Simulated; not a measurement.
**Fe2B (I4/mcm): which magnetic order lies lowest**

An exercise on one series of results from a longer session: the logs are not shown, and one member is left open.

The COD entry's cell or inner coordinates are ideal or old and differ from later refinements, so a difference from it is no clean test against experiment.

Program: an electronic-structure code. Level of theory: DFT r²SCAN, scalar-relativistic, plane waves, PAW. These are calculated values, not measurements.

### The system as given

Symmetry: I4/mcm, No. 140, tetragonal system. Conventional cell: a = 5.090 Å, b = 5.090 Å, c = 4.238 Å, α = 90.00°, β = 90.00°, γ = 90.00°. Fe (site symmetry m2m) has 4 B at 2.17 Å and 3 Fe at 2.41 to 2.43 Å as nearest neighbours. B (site symmetry 422) is surrounded by 2 B at 2.12 Å and 8 Fe at 2.17 Å.

Structure file:

```cif
data_structure
_symmetry_space_group_name_H-M 'P 1'
_symmetry_Int_Tables_number 1
_cell_length_a 4.1767
_cell_length_b 4.1767
_cell_length_c 4.1767
_cell_angle_alpha 104.917
_cell_angle_beta 104.917
_cell_angle_gamma 119.023
_cell_volume 54.90
loop_
_atom_site_label
_atom_site_type_symbol
_atom_site_fract_x
_atom_site_fract_y
_atom_site_fract_z
_atom_site_occupancy
Fe1 Fe 0.16761 0.66761 0.83522 1
Fe2 Fe 0.33239 0.16761 0.50000 1
Fe3 Fe 0.83239 0.33239 0.16478 1
Fe4 Fe 0.66761 0.83239 0.50000 1
B1 B 0.75000 0.75000 0.00000 1
B2 B 0.25000 0.25000 0.00000 1
```

An earlier run at r²SCAN left this cell at 9.151 Å³/atom and -0.06 GPa (12×12×12 mesh).

Set-up of the first run:

Input file input.yaml:

```yaml
crystal:
  lattice:
    - [-2.5450158767, 2.5450158767, 2.1191280235]
    - [2.5450158767, -2.5450158767, 2.1191280235]
    - [2.5450158767, 2.5450158767, -2.1191280235]
  atoms:
    - { symbol: Fe, position: [0.1676081062, 0.6676081062, 0.8352162124], spin: 2.5 }
    - { symbol: Fe, position: [0.3323918938, 0.1676081062, 0.5], spin: -2.5 }
    - { symbol: Fe, position: [0.8323918938, 0.3323918938, 0.1647837876], spin: 2.5 }
    - { symbol: Fe, position: [0.6676081062, 0.8323918938, 0.5], spin: -2.5 }
    - { symbol: B, position: [0.75, 0.75, 0.0] }
    - { symbol: B, position: [0.25, 0.25, 0.0] }
basis:
  ecutwfc: 500
  ecutrho_ratio: 4
kpoints:
  mp_grid: { grid: [12, 12, 12] }
hamiltonian:
  xc: r2scan
scf:
  occupations: { method: gaussian, width: 0.05 }
  lower_state_search: "off"
output:
  forces: true
  stress: true
  eigenvalues: true
  populations: true
magnetization:
  spin_polarized: true
```

Launch:

```bash
> dft run input.yaml --threads 4 --pin off --max-ram 10240MiB --backend cpu --events-out ev --progress --plain --runs-dir out
```

Among the steps run: Antiferromagnetic, in the cell as typed; Ferromagnetic, larger cell; Antiferromagnetic, propagation vector (1, 1, 1); No spin polarisation.

One of the session's tables, all rows but one given; the rest of the session is left out.

```
                                          order  above the lowest (meV/atom)  largest moment (μB)  pressure (GPa)
                                  ferromagnetic                          0.0                 2.45            -0.1
    antiferromagnetic, in the cell as typed (1)                            ?                    ?               ?
    antiferromagnetic, in the cell as typed (2)                        277.2                 2.04            -2.9
antiferromagnetic, propagation vector (1, 1, 1)                        260.9                 2.04            -5.1
                           no spin polarisation                        477.8                 0.00           -25.7
```

Estimate the missing values for antiferromagnetic, in the cell as typed (1).

**Answer.** above the lowest (meV/atom): 180.0; largest moment (μB): 2.15; pressure (GPa): -1.6. In the column «above the lowest (meV/atom)» it lies between ferromagnetic (0.0) and antiferromagnetic, propagation vector (1, 1, 1) (260.9).

The first row is the run of the earlier session that started with parallel moments (-3043.0228 eV/atom).

Limits of these values: Only these orders were tried, at zero temperature; the one found in experiment may not be among them. Warnings in the runs' records: stability check not made.

Wall times, where recorded: r2SCAN single point (5 runs, 6 to 12 atoms), 23 s to 5.7 min each; r2SCAN fixed-volume relaxation (6 atoms), 4.8 min. They ran on 4 threads of Intel Xeon at 2.5 GHz (Skylake/Cascade Lake). Each time covers all that its run computed. The hosts were shared, and the program was a development build.
